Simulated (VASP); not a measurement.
A run of VASP 6.6.1 is set up as follows.

INCAR

```
SYSTEM = CuI
ALGO = Fast ; EDIFF = 1E-7
ENCUT = 500 ; GGA = PE
ISIF = 2 ; ISMEAR = 0
LASPH = .TRUE. ; LCHARG = .TRUE.
LELF = .TRUE. ; LREAL = .FALSE.
LVHAR = .TRUE. ; LWAVE = .FALSE.
NBANDS = 26 ; NELM = 80
PREC = Accurate ; SIGMA = 0.02
```

File KPOINTS:

```
k-points
0
G
  4 4 2
  0 0 0
```

Contents of POSCAR:

```
CuI
1.0
    4.3100000000      0.0000000000      0.0000000000
   -2.1550000000      3.7325694903      0.0000000000
    0.0000000000      0.0000000000      7.0900000000
I Cu
2 2
Direct
    0.6666666667      0.3333333333      0.8850000000
    0.3333333333      0.6666666667      0.3850000000
    0.6666666667      0.3333333333      0.5000000000
    0.3333333333      0.6666666667      0.0000000000
```

Potentials or basis: VASP PAW PBE potentials, release 64 (I_GW, Cu_GW).

The run is started by

```sh
$ cat potpaw_PBE.64/I_GW/POTCAR potpaw_PBE.64/Cu_GW/POTCAR > POTCAR
$ mpirun -np 1 vasp_std > vasp.out
```

(1) What does it give for the largest force?

(2) What does it give for the pressure?

## Answers

(1) 0.159 eV/Å.

(2) -0.5 GPa.

Caveat: the k mesh is coarse (spacing up to 0.44 Å⁻¹), so the values aren't converged.

Cost: the PBE single point behind this (4 atoms in its input) needed 58 s of wall time on one MPI rank of AMD EPYC 7R13 (Zen 3). The host was shared, so the time is rough.
